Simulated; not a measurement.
# What moves the field gradients of Y₂Ge₂O₇?

Cell of run 1: a computed structure from the Materials Project (it need not be an observed phase).

Space group Fd-3m:1 (No. 227); a = 9.9202 Å.

```
site  Wyckoff  site symmetry       x       y       z
   Y      16d           .-3m  0.3750  0.1250  0.8750
  Ge      16c           .-3m  0.6250  0.6250  0.1250
  O9      48f           2.mm  0.7016  0.5000  0.0000
 O13       8b           -43m  0.0000  0.0000  0.5000
```

One atom of each set is listed; the run and its k-mesh use a cell of 22 atoms with edges of 7.01, 7.01, 7.01 Å.

All runs are DFT with the program (plane waves and PAW, scalar-relativistic unless spin–orbit coupling is named, Γ-centred meshes, Fermi–Dirac smearing where given) in this cell.

Run 1: PBE, atoms as given; 420 eV, 4×4×4 k-points, smearing 0.02 eV.
Run 2: r2SCAN, atoms as given; 500 eV, 4×4×4 k-points, smearing 0.02 eV.
Run 3: PBE with spin–orbit coupling, atoms as given; 420 eV, 4×4×4 k-points, smearing 0.02 eV.

```
run     Y V_zz (η)  Ge V_zz (η)  O9 V_zz (η)
  1  -12.79 (0.00)  1.49 (0.00)  7.12 (0.88)
  2  -13.28 (0.00)  1.46 (0.00)  7.13 (0.90)
  3              ?            ?            ?
```

V_zz in 10²¹ V/m²; 3 of the 4 sets of like atoms are followed.

Task: Estimate the row of run 3.

Result: Y: -12.80 (0.00); Ge: 1.49 (0.00); O9: 7.12 (0.88). It lies nearest to run 1, from whose tensors on these sites it differs by 0.01 at most (largest principal value of the difference). Taken one at a time, the functional (r2SCAN with its higher cutoff) moves the tensors on these sites by up to 0.48 (largest principal value of the change, on Y), spin–orbit coupling by 0.01.

In runs 1, 3 the atoms aren't at the calculated equilibrium (largest force 0.26, 0.26 eV/Å). The cell isn't the equilibrium one in runs 1, 3 (calculated pressure 6, 6 GPa), and the entry's cell may itself be off.

Time and hardware: 3 timed runs behind this (inputs of 22 atoms) took 43 s to 7 min of wall time each, on one thread of Arm Neoverse N1. Launch command: `dft run input.yaml --threads 1 --pin off --max-ram 2560MiB --backend cpu --events-out ev --progress --plain --runs-dir out`. The hosts were shared with other jobs. The program was a development build.
